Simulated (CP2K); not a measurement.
Wanted: the native input for a CP2K 2026.2 run.

| Property | Result |
| --- | --- |
| Task | single point |
| Functional | PBE |
| Potentials or basis | POTENTIAL_UZH Se GTH-PBE-q6, V GTH-PBE-q13; TZVP-MOLOPT-PBE-GTH basis |
| Density cutoff | 6123 eV |
| k mesh | 9 × 9 × 5 |
| Occupations | gaussian, width 0.02 eV |
| Spin | collinear spin, ferromagnetic start |
| Starting moments | [0.0, 0.0, 2.0] μB |
| SCF solver | diagonalisation with k points |
| Quickstep method | GPW |
| EPS_DEFAULT | 1.0E-10 |
| EPS_SCF | 1.0E-6 |
| MAX_SCF | 150 |
| SCF_GUESS | ATOMIC |
| k points reduced by the point group | yes |
| Mesh centred on Gamma | yes |
| CHOLESKY | OFF |
| EPS_EIGVAL | 1.0E-7 |
| MIXING METHOD | PULAY_MIXING |
| MIXING ALPHA | 0.4 |
| NBUFFER | 6 |
| NGRIDS | 5 |
| Basis sets | Se TZVP-MOLOPT-PBE-GTH-q6, V TZVP-MOLOPT-PBE-GTH-q13 |
| Potentials | Se GTH-PBE-q6 of POTENTIAL_UZH, V GTH-PBE-q13 of POTENTIAL_UZH |
| MULTIPLICITY of the start | 4 |
| ADDED_MOS | [15, 18] |
| REL_CUTOFF (Ry) | 60 Ry |
| MIXING BETA (1/bohr) | 1.5 1/bohr |
| CUTOFF of the grids | 450 Ry |

VSe2:

```
Se V
1.0
     3.35500    0.00000    0.00000
    -1.67750    2.90552    0.00000
     0.00000    0.00000    6.13400
Se V
2 1
Direct
  0.66667 0.33333 0.75000
  0.33333 0.66667 0.25000
  0.00000 0.00000 0.00000
```

The input as run:

vse2_scf.inp

```
&GLOBAL
  PROJECT vse2_scf
  RUN_TYPE ENERGY_FORCE
  PRINT_LEVEL LOW
&END GLOBAL
&FORCE_EVAL
  METHOD QS
  STRESS_TENSOR ANALYTICAL
  &DFT
    BASIS_SET_FILE_NAME BASIS_MOLOPT_UZH
    POTENTIAL_FILE_NAME POTENTIAL_UZH
    UKS T
    MULTIPLICITY 4
    &MGRID
      CUTOFF 450
      REL_CUTOFF 60
      NGRIDS 5
    &END MGRID
    &QS
      METHOD GPW
      EPS_DEFAULT 1.0E-10
    &END QS
    &KPOINTS
      SCHEME MONKHORST-PACK 9 9 5
      GAMMA_CENTERED T
      SYMMETRY T
      SYMMETRY_BACKEND SPGLIB
    &END KPOINTS
    &SCF
      SCF_GUESS ATOMIC
      EPS_SCF 1.0E-6
      MAX_SCF 150
      ADDED_MOS 15 18
      CHOLESKY OFF
      EPS_EIGVAL 1.0E-7
      &DIAGONALIZATION ON
        ALGORITHM STANDARD
      &END DIAGONALIZATION
      &MIXING ON
        METHOD PULAY_MIXING
        ALPHA 0.4
        BETA 1.5
        NBUFFER 6
      &END MIXING
      &SMEAR ON
        METHOD GAUSSIAN
        SIGMA [eV] 0.02
      &END SMEAR
    &END SCF
    &XC
      &XC_FUNCTIONAL PBE
      &END XC_FUNCTIONAL
    &END XC
    &PRINT
      &KPOINTS ON
      &END KPOINTS
      &MULLIKEN ON
      &END MULLIKEN
      &MO ON
        ENERGIES T
        OCCUPATION_NUMBERS T
        &EACH
          QS_SCF 0
        &END EACH
        ADD_LAST NUMERIC
      &END MO
      &LOWDIN ON
      &END LOWDIN
      &HIRSHFELD ON
        SHAPE_FUNCTION DENSITY
      &END HIRSHFELD
    &END PRINT
  &END DFT
  &SUBSYS
    &CELL
      A 3.3550000000 0.0000000000 0.0000000000
      B -1.6775000000 2.9055152297 0.0000000000
      C 0.0000000000 0.0000000000 6.1340000000
      PERIODIC XYZ
    &END CELL
    &COORD
      SCALED
      Se  0.6666666667 0.3333333333 0.7500000000
      Se  0.3333333333 0.6666666667 0.2500000000
      V   0.0000000000 0.0000000000 0.0000000000
    &END COORD
    &KIND Se
      BASIS_SET TZVP-MOLOPT-PBE-GTH-q6
      POTENTIAL GTH-PBE-q6
    &END KIND
    &KIND V
      BASIS_SET TZVP-MOLOPT-PBE-GTH-q13
      POTENTIAL GTH-PBE-q13
      MAGNETIZATION 2.0
    &END KIND
    &PRINT
      &ATOMIC_COORDINATES ON
      &END ATOMIC_COORDINATES
      &CELL ON
      &END CELL
    &END PRINT
  &END SUBSYS
  &PRINT
    &FORCES ON
    &END FORCES
    &STRESS_TENSOR ON
    &END STRESS_TENSOR
  &END PRINT
&END FORCE_EVAL
```

Potentials or basis: POTENTIAL_UZH Se GTH-PBE-q6, V GTH-PBE-q13; TZVP-MOLOPT-PBE-GTH basis.

Run with:

```console
$ OMP_NUM_THREADS=1 cp2k.psmp -i vse2_scf.inp -o vse2_scf.out
```

Results of the run:

```yaml
Pressure: 4.3 GPa
Largest_force: 0.470 eV/Å
Net_moment: 0.78 μB per cell
Absolute_moment: 1.10 μB per cell
Site_moments: Se -0.13; V +1.05 μB
Mulliken_charges: Se +0.18; V -0.35 e
Hirshfeld_charges: Se -0.02; V +0.04 e
```

Caveat: Mulliken charges move with the basis; this functional lacks dispersion, which binds the layers, so the pressure and a relaxed spacing across them are unreliable; the basis of atomic orbitals isn't converged, which shifts pressures, moduli and gaps.

Run time: 2.4 min on 1 thread of Arm Neoverse V2, with other jobs on the host, peak memory 0.39 GiB.
